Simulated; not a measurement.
**YPd₃: do energies and stresses tell the same story?**

Level of theory: DFT r2SCAN, scalar-relativistic, plane waves, PAW.

Cutoff 500 eV; k points 10×10×10 on the computed 4-atom cell (Γ-centred); Gaussian smearing, width 0.10 eV; no spin polarisation.

Relaxed cell: Pm-3m, a = 4.095 Å, b = 4.095 Å, c = 4.095 Å, α = 90.00°, β = 90.00°, γ = 90.00°, 4 atoms in the primitive cell. Whether it is the stable form of this composition wasn't checked.

Energies at zero smearing and pressures from the stress tensor, at volumes with shape and atoms relaxed:
```
V (Å³/atom) E − E(first) (meV/atom) P (GPa)
     16.136                     0.00     9.86
     16.651                   -22.85     4.51
     17.166                   -29.95     0.01
     17.681                   -23.78    -3.76
     18.196                    -6.48    -6.93
```

Task: Check P = −dE/dV between neighbouring volumes, and get the bulk modulus from the pressures alone.

Result: With 1 eV/Å³ = 160.2 GPa:
```
middle V (Å³/atom)  −ΔE/ΔV (GPa) mean P (GPa)
            16.393         7.110         7.185
            16.908         2.207         2.260
            17.423        -1.918        -1.872
            17.938        -5.382        -5.342
```

The two differ by 0.08 GPa at most. The mean of two end pressures misses the average over a step by about ΔV² P″/12, up to 0.08 GPa here; with that taken off 0.01 GPa remains. Around V = 17.166 Å³/atom, the two neighbours give B = −V ΔP/ΔV = 17.166 × 8.26 / 1.030 = 137.7 GPa, against B0 = 136.9 GPa from the Birch–Murnaghan fit of the energies.

Cost: 6 runs of about 3.8 core-minutes in all, on Arm Neoverse V1 (shared hosts).